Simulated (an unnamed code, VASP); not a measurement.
**Cross-check of Te24Mo5W7 (Mo0.45W0.55Te2, orthorhombic Td) between VASP and the unnamed code**

Wanted: the spread between two codes on one cell, functional and k mesh. The cell is invented: As first built, before any earlier steps moved the atoms or strained the cell (in the runner's words): 3x1x1 conventional cells of the Te2W type (36 atoms: 5 Mo, 24 Te, 7 W); W/Mo share their sites, the best of 600 random draws by like-pair counts in two shells; start lattice of Te2W; atoms moved at random by 0.02 A. It may not be a known or stable phase. Of the first pair: The structure shown is the start of the unnamed-code relaxation below; VASP solves that cell, so the two are compared at the walk's first step.

Program: the unnamed code. Level of theory: plane waves, with VASP 6.6.1 beside it; PBEsol. Results are calculated unless marked as measured.

**1. Starting point**

The cell holds 36 atoms: 5 Mo, 24 Te and 7 W. Cell: a = 10.421 Å, b = 6.285 Å, c = 13.489 Å, α = 90.2°, β = 90.0°, γ = 90.0°. It derives from Te2W (Te2W type, space group 31), repeated 3×1×1. As first built, before any earlier steps moved the atoms or strained the cell (in the runner's words): 3x1x1 conventional cells of the Te2W type (36 atoms: 5 Mo, 24 Te, 7 W); W/Mo share their sites, the best of 600 random draws by like-pair counts in two shells; start lattice of Te2W; atoms moved at random by 0.02 A.

**2. The unnamed code: relaxation, PBEsol**

The unnamed code runs on its default PAW (the set named soft_2) files.

The two programs are compared at the cell with which this relaxation starts, whose forces are those of its first step.

input.yaml reads:

```yaml
crystal:
  lattice:
    - [10.42056, 0.00055, -0.00015]
    - [0.00033, 6.28476, -0.01256]
    - [-0.00021, -0.02814, 13.48933]
  atoms:
    - { symbol: Mo, position: [0.00121, 0.89855, 0.49881] }
    - { symbol: Mo, position: [0.33287, 0.4592, 0.0154] }
    - { symbol: Mo, position: [0.50115, 0.5407, 0.51477] }
    - { symbol: Mo, position: [0.33165, 0.89845, 0.49882] }
    - { symbol: Mo, position: [0.83176, 0.54078, 0.51476] }
    - { symbol: Te, position: [0.16653, 0.70759, 0.90031] }
    - { symbol: Te, position: [0.99958, 0.29059, 0.4003] }
    - { symbol: Te, position: [0.99929, 0.64538, 0.66071] }
    - { symbol: Te, position: [0.16697, 0.35667, 0.1624] }
    - { symbol: Te, position: [0.16647, 0.15025, 0.61332] }
    - { symbol: Te, position: [0.99964, 0.85316, 0.11364] }
    - { symbol: Te, position: [0.99969, 0.20023, 0.85157] }
    - { symbol: Te, position: [0.16645, 0.797, 0.352] }
    - { symbol: Te, position: [0.49943, 0.70761, 0.9005] }
    - { symbol: Te, position: [0.33334, 0.29063, 0.40044] }
    - { symbol: Te, position: [0.3336, 0.64521, 0.66064] }
    - { symbol: Te, position: [0.49918, 0.357, 0.16222] }
    - { symbol: Te, position: [0.49938, 0.14848, 0.61294] }
    - { symbol: Te, position: [0.33314, 0.85427, 0.11344] }
    - { symbol: Te, position: [0.33308, 0.20075, 0.85273] }
    - { symbol: Te, position: [0.49914, 0.79725, 0.35305] }
    - { symbol: Te, position: [0.83314, 0.70699, 0.90054] }
    - { symbol: Te, position: [0.66638, 0.28907, 0.40006] }
    - { symbol: Te, position: [0.66641, 0.64538, 0.66172] }
    - { symbol: Te, position: [0.83303, 0.35735, 0.16242] }
    - { symbol: Te, position: [0.83329, 0.14857, 0.6128] }
    - { symbol: Te, position: [0.66641, 0.85306, 0.11375] }
    - { symbol: Te, position: [0.66635, 0.19989, 0.85143] }
    - { symbol: Te, position: [0.83359, 0.79734, 0.35309] }
    - { symbol: W, position: [0.00046, 0.45728, 0.01539] }
    - { symbol: W, position: [0.16635, 0.54218, 0.51448] }
    - { symbol: W, position: [0.16578, 0.10267, 0.99911] }
    - { symbol: W, position: [0.50043, 0.10292, 0.99907] }
    - { symbol: W, position: [0.6658, 0.45753, 0.01522] }
    - { symbol: W, position: [0.83295, 0.10298, 0.99885] }
    - { symbol: W, position: [0.66633, 0.89705, 0.4991] }
kpoints:
  mp_grid: { grid: [2, 4, 2], shift: [0.5, 0.5, 0.5] }
hamiltonian:
  xc: pbesol
scf:
  occupations: { method: methfessel_paxton, width: 0.15 }
output:
  forces: true
  stress: true
relax:
  f_tol: 0.02
  max_steps: 45
  cell: { stress_tol: 0.1 }
```

Command:

```sh
$ dft run input.yaml --threads 4 --pin off --max-ram 15360MiB --backend cpu --events-out ev --progress --plain --runs-dir out
```

Numbers of over 12 decimals in the logs are rounded to 6 here.

What it wrote:

```text
The last accepted step is kept in <dir> (removed where the run ends without a failure and the disk answers)
Engine: dft, aarch64-unknown-linux-gnu
Pseudopotentials: kind: paw
Pseudopotential: Mo, paw, valence charge 14, recommended cutoff 420 eV (normal), Mo.paw
Pseudopotential: Te, paw, valence charge 16, recommended cutoff 420 eV (normal), Te.paw
Pseudopotential: W, paw, valence charge 14, recommended cutoff 420 eV (normal), W.paw
Functional definition: PBEsol
  exchange = pbesol_x
  correlation = pbesol_c
Crystal: 36 atoms, lattice volume = 883.422 Å³
Basis set: ecut = 420 eV, 17303 PW (Γ), exchange–correlation on 144×90×192 points (8 copies of the dense FFT grid, shifted against one another)
Bands: 332, of which v1, the nominal top of the filled ones, is band 276 counted from 1 (275 counted from 0)
Symmetry: 1 space group operations
Space group: P1 (ITA 1), of the structure as read, at distance tolerance 9.6e-5 Å
k-points: 8 of 16 (time reversal used)
Non-local potential: Mo, projectors of the file, l = 0: 3, l = 1: 2, l = 2: 2, l = 3: 1
Non-local potential: Te, projectors of the file, l = 0: 2, l = 1: 2, l = 2: 2, l = 3: 2
Non-local potential: W, projectors of the file, l = 0: 3, l = 1: 2, l = 2: 2, l = 3: 1
PAW form: soft (Blöchl's): semilocal exchange-correlation on the pseudo side does not see the compensation charge
PAW frozen core: Mo, regenerated for the run's functional, and the local potential with it (the file was generated under x = pbe(κ = 0.804, μ = 0.219515), c = pbe(β = 0.066725))
PAW frozen core: Te, regenerated for the run's functional, and the local potential with it (the file was generated under x = pbe(κ = 0.804, μ = 0.219515), c = pbe(β = 0.066725))
PAW frozen core: W, regenerated for the run's functional, and the local potential with it (the file was generated under x = pbe(κ = 0.804, μ = 0.219515), c = pbe(β = 0.066725))
PAW one-centre angular grid: Mo, 590 points (default); XC on 64 Gauss nodes
PAW one-centre angular grid: Te, 590 points (default); XC on 64 Gauss nodes
PAW one-centre angular grid: W, 590 points (default); XC on 64 Gauss nodes
Initial density: superposition of atomic densities (neutral atoms: chi_scale 0, normalization atom), corrected by the library's trained network
Initial wavefunctions: pseudopotential atomic-orbital guess
Functional: x = pbesol(κ = 0.804, μ = 0.123457), c = pbesol(β = 0.046)
SCF iter   1: F=—  HF=-261925.761632 eV  |F-HF|=—  |Δ(HF+E_count)|=         —  Δρ=5.59e-3  dr2=5.17e-1  ethr=1.77e-3  ⟨swp⟩=6.0  Hψ=11221  notcnv=0
preconditioner: auto → LDOS  [insulator: Δε(μ)=0.120 eV  Ē_g=7.404 eV  σ=0.150 eV  W_gap=0.62  n_scr=250 (ndim 8)  ℏωp=18.4 eV  f_vac=0.013  D(μ)=6.69/eV (n_scr^D=24)  ε∞_Penn≈7.1  β→1.0]
SCF iter   2: F=—  HF=-261925.954146 eV  |F-HF|=—  |Δ(HF+E_count)|=   1.93e-1  S|Δr|=    0.00e0  Δρ=9.08e-3  dr2=2.52e0  ethr=9.36e-5  ⟨swp⟩=2.0  Hψ=4131  notcnv=0  defer=62
SCF iter   3: F=—  HF=-261925.750628 eV  |F-HF|=—  |Δ(HF+E_count)|=   2.04e-1  S|Δr|=    0.00e0  Δρ=2.36e-3  dr2=1.46e-1  ethr=9.36e-5  ⟨swp⟩=2.0  Hψ=3384  notcnv=0  defer=62
SCF iter   4: F=—  HF=-261925.735808 eV  |F-HF|=—  |Δ(HF+E_count)|=   1.48e-2  S|Δr|=    0.00e0  Δρ=6.97e-4  dr2=1.70e-2  ethr=2.65e-5  ⟨swp⟩=2.0  Hψ=2921  notcnv=0  defer=62
SCF iter   5: F=—  HF=-261925.734452 eV  |F-HF|=—  |Δ(HF+E_count)|=   1.36e-3  S|Δr|=    0.00e0  Δρ=2.45e-4  dr2=1.36e-3  ethr=3.08e-6  ⟨swp⟩=2.0  Hψ=2969  notcnv=0  defer=62
SCF iter   6: F=—  HF=-261925.734336 eV  |F-HF|=—  |Δ(HF+E_count)|=   1.16e-4  S|Δr|=    0.00e0  Δρ=7.23e-5  dr2=1.35e-4  ethr=2.47e-7  ⟨swp⟩=1.6  Hψ=3080  notcnv=0  defer=48
SCF iter   7: F=—  HF=-261925.734301 eV  |F-HF|=—  |Δ(HF+E_count)|=   3.51e-5  S|Δr|=    0.00e0  Δρ=1.87e-5  dr2=2.84e-6  ethr=2.45e-8  ⟨swp⟩=1.8  Hψ=2992  notcnv=0  defer=18
SCF iter   8: F=—  HF=-261925.734695 eV  |F-HF|=—  |Δ(HF+E_count)|=   3.93e-4  S|Δr|=    0.00e0  Δρ=7.32e-6  dr2=7.99e-7  ethr=5.14e-10  ⟨swp⟩=2.1  Hψ=3550  notcnv=0  defer=1
SCF iter   9: F=-261925.734695 eV  HF=-261925.734695 eV  |F-HF|=3.80e-8  |Δ(HF+E_count)|=   6.34e-9  S|Δr|=    0.00e0  Δρ=2.42e-6  dr2=7.24e-8  ethr=1.81e-11  ⟨swp⟩=3.0  Hψ=8779  notcnv=0
SCF 1 converged in 9 iterations: F = -261925.734695 eV  dr2 = 7.24e-8
  greatest PAW one-centre occupation: 1.000 electrons in one spin orbital (limit 2), on the W atom at site 30 (counted from 0), in its partial waves of l = 0
relax step   1: F+E_penalty+E_count = -261925.73469469 eV  Δ(F+E_penalty+E_count) = +0.000e0 eV  max|allowed force component| = 2.935e-1 eV/Å  Δτ_max = 0.0000 Å  P = -0.666 GPa  Ω = 883.422 Å³  (9 SCF iters, dr2 threshold 1.00e-7 eV, accepted)
Crystal: 36 atoms, lattice volume = 931.751 Å³
Basis set: ecut = 420 eV, 18275 PW (Γ), exchange–correlation on 144×90×192 points (8 copies of the dense FFT grid, shifted against one another)
[...]
SCF iter   2: F=—  HF=-261925.895889 eV  |F-HF|=—  |Δ(HF+E_count)|=   3.73e-3  S|Δr|=    0.00e0  Δρ=1.27e-5  dr2=2.71e-6  ethr=3.57e-9  ⟨swp⟩=2.0  Hψ=4604  notcnv=0
SCF iter   3: F=—  HF=-261925.895889 eV  |F-HF|=—  |Δ(HF+E_count)|=   2.95e-7  S|Δr|=    0.00e0  Δρ=1.10e-5  dr2=4.44e-6  ethr=4.90e-10  ⟨swp⟩=2.0  Hψ=4606  notcnv=0
[...]
Stability not checked: this state was not tested for a lower state beside it, because cold or Methfessel-Paxton smearing, or corrected tetrahedra, fill the levels in a way that the test cannot read (fill_not_monotonic; see scf.lower_state_search)
Free energy (F): -261925.895889 eV
Harris-Foulkes:  -261925.895889 eV  (|F-HF|=2.91e-11)
Internal energy: -261925.893526 eV  (E = F + TS)
E sigma→0 (E₀):  -261925.895298 eV
Entropy (-TS):   -0.002363 eV (-0.066 meV/atom)
Fermi energy:    12.490948 eV
Step filling:    the computed levels leave a gap of 0.1243 eV = 0.8 smearing widths at the electron count; against every level under it full and every level over it empty, smearing changes F+E_penalty+E_count by +6.455 meV and its σ→0 estimate by +7.046 meV
--- Per-component energies (eV) ---
  E_band       = -7317.298022
  E_kinetic    = 9732.908042
  E_local      = -45993.705449  (includes V_loc(G=0)·N_el)
  E_nonlocal   = -6627.795523
  E_hartree    = 25830.999520
  E_xc         = -5742.733578
  E_vxc        = -5331.006633  (∫ρ·V_xc dr)
  E_paw        = -184817.084355  (= ΣΔE_a)
  E_vpaw       = -10759.693331  (= ΣTr[D̂ρ^β])
  E_aug_tail   = -0.004805  (compensation charges beyond the density's cutoff)
  E_ewald      = -54320.071985
  E_core_change = 11.594607  (= ΣΔE_core)
  E_smearing   = -0.002363  (= −TS)
  E_closure    = 0.000000  (closes the sum)
  Σ components = -261925.895889   (vs F -261925.895889, Δ=0.00e0)
--- Forces (eV/Å), atoms counted from 1 ---
  atom   1  Mo    -0.00026977     0.01001624    -0.00511036
  atom   2  Mo    -0.00018975    -0.00493031     0.00665128
  atom   3  Mo     0.00060970    -0.00828847     0.00689449
  atom   4  Mo    -0.00043188     0.01071018    -0.00506428
  atom   5  Mo    -0.00070120    -0.00865205     0.00620305
  atom   6  Te     0.00058218     0.00608782    -0.00880060
  atom   7  Te     0.00316876     0.00317961    -0.00124720
  atom   8  Te     0.00118093    -0.01149741    -0.01049425
  atom   9  Te     0.00249304     0.00865316    -0.01290588
  atom  10  Te    -0.00004532     0.00665393     0.00357209
  atom  11  Te     0.00227521    -0.00150317     0.00387681
  atom  12  Te     0.00268877    -0.00433717     0.01015584
  atom  13  Te     0.00026320     0.00144570     0.01620763
  atom  14  Te    -0.00140873     0.00572039    -0.00950056
  atom  15  Te    -0.00393770     0.00292380    -0.00210207
  atom  16  Te    -0.00107776    -0.01180502    -0.00997107
  atom  17  Te    -0.00240147     0.00988563    -0.01319590
  atom  18  Te     0.00344325    -0.00198662    -0.00018723
  atom  19  Te     0.00064515    -0.00124325     0.00421574
  atom  20  Te     0.00078981    -0.01188316     0.00841184
  atom  21  Te    -0.00051831     0.00920162     0.01036028
  atom  22  Te     0.00113749    -0.00093375    -0.00412320
  atom  23  Te     0.00105241    -0.00656463    -0.00642127
  atom  24  Te    -0.00012387    -0.00221019    -0.01567552
[...]
atom  29  Te    -0.00007181     0.01032841     0.01095827
  atom  30  W     -0.00007076     0.01378154     0.00307307
  atom  31  W     -0.00016159    -0.00755766    -0.00444481
  atom  32  W     -0.00510217    -0.00935830    -0.00027607
  atom  33  W      0.00623705    -0.01052004     0.00085348
  atom  34  W     -0.00004141     0.01390389     0.00425056
  atom  35  W     -0.00186141    -0.01701613     0.00554218
  atom  36  W      0.00099983     0.01007266     0.00851783
  max |Σ_I F_I| component: 9.74e-7 eV/Å
--- Stress (GPa, compression-positive) ---
        0.020680      -0.000556       0.000181
       -0.000556       0.008153       0.001005
        0.000181       0.001005      -0.021796
  P = ⅓ Tr σ = 0.0023 GPa (0.023 kbar)
--- Relaxed structure (6 steps of the walk, 5 accepted, 1 SCFs on fresh bases) ---
  F+E_penalty+E_count = -261925.89588869 eV   max|allowed force component| = 1.702e-2 eV/Å   (the final SCF, on the basis selected at the relaxed cell)
  cell:  # Å, volume = 916.9041 Å³
    - [10.322637, 5.0232774099165976e-5, 1.3027364210969634e-5]
    - [2.6214989869855873e-5, 6.268036, -0.00941843]
    - [1.3742215125697656e-5, -0.019960, 14.171071]
  atoms:
    - { symbol: Mo, position: [0.000994389, 0.902098, 0.499117] }
    - { symbol: Mo, position: [0.333003, 0.457348, 0.015002] }
    - { symbol: Mo, position: [0.500898, 0.542592, 0.514627] }
    - { symbol: Mo, position: [0.331871, 0.902055, 0.499101] }
    - { symbol: Mo, position: [0.831924, 0.542587, 0.514649] }
    - { symbol: Te, position: [0.166563, 0.705515, 0.904741] }
    - { symbol: Te, position: [0.999511, 0.293688, 0.404805] }
    - { symbol: Te, position: [0.999268, 0.648874, 0.652870] }
    - { symbol: Te, position: [0.166969, 0.352849, 0.154261] }
    - { symbol: Te, position: [0.166454, 0.152782, 0.609112] }
    - { symbol: Te, position: [0.999636, 0.849767, 0.109200] }
    - { symbol: Te, position: [0.999799, 0.200267, 0.859456] }
    - { symbol: Te, position: [0.166425, 0.797500, 0.359977] }
    - { symbol: Te, position: [0.499479, 0.705480, 0.904779] }
    - { symbol: Te, position: [0.333303, 0.293722, 0.404868] }
    - { symbol: Te, position: [0.333539, 0.648837, 0.652842] }
    - { symbol: Te, position: [0.499182, 0.352958, 0.154153] }
    - { symbol: Te, position: [0.499447, 0.151117, 0.608835] }
    - { symbol: Te, position: [0.333106, 0.850915, 0.109208] }
    - { symbol: Te, position: [0.333061, 0.201246, 0.860512] }
    - { symbol: Te, position: [0.499193, 0.797220, 0.360907] }
    - { symbol: Te, position: [0.833117, 0.704845, 0.904857] }
    - { symbol: Te, position: [0.666391, 0.292119, 0.404605] }
    - { symbol: Te, position: [0.666392, 0.648515, 0.653800] }
    - { symbol: Te, position: [0.833004, 0.353431, 0.154292] }
    - { symbol: Te, position: [0.833307, 0.151102, 0.608789] }
    - { symbol: Te, position: [0.666432, 0.849598, 0.109206] }
    - { symbol: Te, position: [0.666313, 0.200044, 0.859344] }
    - { symbol: Te, position: [0.833601, 0.797234, 0.360972] }
    - { symbol: W, position: [0.000430942, 0.455165, 0.014912] }
    - { symbol: W, position: [0.166379, 0.544379, 0.514333] }
    - { symbol: W, position: [0.166029, 0.099524, 0.999283] }
    - { symbol: W, position: [0.500150, 0.099545, 0.999231] }
    - { symbol: W, position: [0.665735, 0.455197, 0.014779] }
    - { symbol: W, position: [0.833000, 0.099633, 0.998982] }
    - { symbol: W, position: [0.666346, 0.900262, 0.499390] }
[key lines of the parts left out:]
SCF converged after 7 iterations
```

Wall time 17 min (4 threads of Arm Neoverse V1, shared host); peak memory 5.6 GiB.

In the SCF lines HF is the Harris–Foulkes energy and dr2 the Hartree energy of the density residual, in eV; the loop may stop once dr2 is under the threshold and the program's other checks hold. Hψ counts applications of the Hamiltonian.

(Part 1 of 2 ends here.)

[Lines on the potential files, build, host, timing and source positions are cut from VASP's logs without a mark.]

[Logs are printed without paths, hosts, clocks, repeated set-up lines and the standing remarks that a program may print on its own settings, such as how far it seeks lower states.]

[Hosts, paths, dates, database ids (printed as entryN), source tags and the programs' standing remarks are cut or masked in the printed files.]

[VASP runs that did not converge can be left out without a line of their own.]
